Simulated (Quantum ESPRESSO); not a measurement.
# TaRu under changes of volume

One of the cells (16.122 Å³/atom); the others are scaled copies at fixed shape and fractional positions:

```
Ta Ru
1.0
     1.65412   -2.34161    0.00000
     1.65412    2.34161    0.00000
     0.00000    0.00000    4.16242
Ta Ru
1 1
Cartesian
  1.6541 0.0000 2.0812
  0.0000 0.0000 0.0000
```

The cell comes from a database or a generator and needn't be the stable form of this composition.

```yaml
Program: Quantum ESPRESSO 7.5
Functional: PBE
Potentials_or_basis: SSSP 1.3 efficiency PBE
Cutoff: 816 eV
Density_cutoff: 5987 eV
k_mesh: 10 × 10 × 7
Occupations: fermi-dirac, width 0.05 eV
Spin: no spin polarisation
```

| volume (Å³/atom) | energy over the lowest point (meV/atom) | pressure (GPa) |
| --- | --- | --- |
| 15.155 | 42.09 | 15.9 |
| 15.477 | 16.56 | 9.6 |
| 15.800 | ? | ? |
| 16.122 | 0.00 | -1.0 |
| 16.445 | 6.66 | -5.5 |
| 16.767 | 21.92 | -9.6 |
| 17.090 | 44.91 | -13.2 |

Question: What does the run at 15.800 Å³/atom give?

Answer: Energy over the lowest point 2.93 meV/atom; pressure 4.0 GPa.

Worked out: A Birch-Murnaghan fit of order 3 (a polynomial in V^(-2/3)) to the other rows has its minimum at 16.05 Å³/atom with B0 = V·E''(V) = 242 GPa and B' = 4.5 at fixed shape and positions, which overstates the stiffness. It gives 2.91 meV/atom at 15.800 Å³/atom, against the run's 2.93, and -dE/dV = 4.0 GPa, against 4.0.

Energies are extrapolated to zero smearing.

Time and hardware: 7 timed runs behind this (PBE single point; inputs of 2 atoms) took 40 to 46 s of wall time each (median 41 s), on one thread of Intel Xeon Platinum 8488C (Sapphire Rapids). Launch command: `OMP_NUM_THREADS=1 pw.x -in pw.in > pw.out`. The hosts were shared, so the times are rough.
